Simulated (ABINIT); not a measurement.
Crystal: In2Au.

```
Au In
1.0
     0.00000    3.25100    3.25100
     3.25100    0.00000    3.25100
     3.25100    3.25100    0.00000
Au In
1 2
Cartesian
  0.0000 0.0000 0.0000
  4.8765 4.8765 4.8765
  1.6255 1.6255 1.6255
```

* Program: ABINIT 10.8.3 (patched build)
* Task: single point
* Functional: PBE
* Potentials or basis: JTH PAW PBE v2.0
* Cutoff: 599 eV
* k mesh: 7 × 7 × 7
* Occupations: fermi-dirac, width 0.05 eV
* Spin: no spin polarisation

On this cell: pressure 5.9 GPa; largest force zero by symmetry; band gap on the k mesh none (metal or under the smearing width).

The same run follows on a disturbed copy (atoms moved at random, drawn with an rms of 0.05 Å):

```xyz
3
Lattice="0.0000 3.2510 3.2510 3.2510 0.0000 3.2510 3.2510 3.2510 0.0000" Properties=species:S:1:pos:R:3 pbc="T T T"
Au    0.0200    0.0297    0.0156
In    4.9081    4.8397    4.9181
In    1.5866    1.5791    1.6154
```

Question: What does the disturbed cell give?

Answer: The energy (extrapolated to zero smearing) moves by +11.1 meV/atom; pressure 6.2 GPa; largest force 0.543 eV/Å; band gap on the k mesh none (metal or under the smearing width).

Forces in eV/Å, atoms in the order of the input:
```
Au  -0.207 -0.497 -0.074
In  -0.126  0.200 -0.160
In   0.333  0.297  0.234
```

Stress tensor (GPa, compression positive):
```
6.32 0.85 0.17
0.85 6.08 1.00
0.17 1.00 6.32
```

Of two timed runs behind this (PBE single point; inputs of 3 atoms), the shorter took 50 s of wall time and the longer 7.4 min, on one thread of Intel Xeon 6975P-C (Granite Rapids). Launch command: `abinit run.abi > log 2>&1`. The hosts were shared with other jobs.
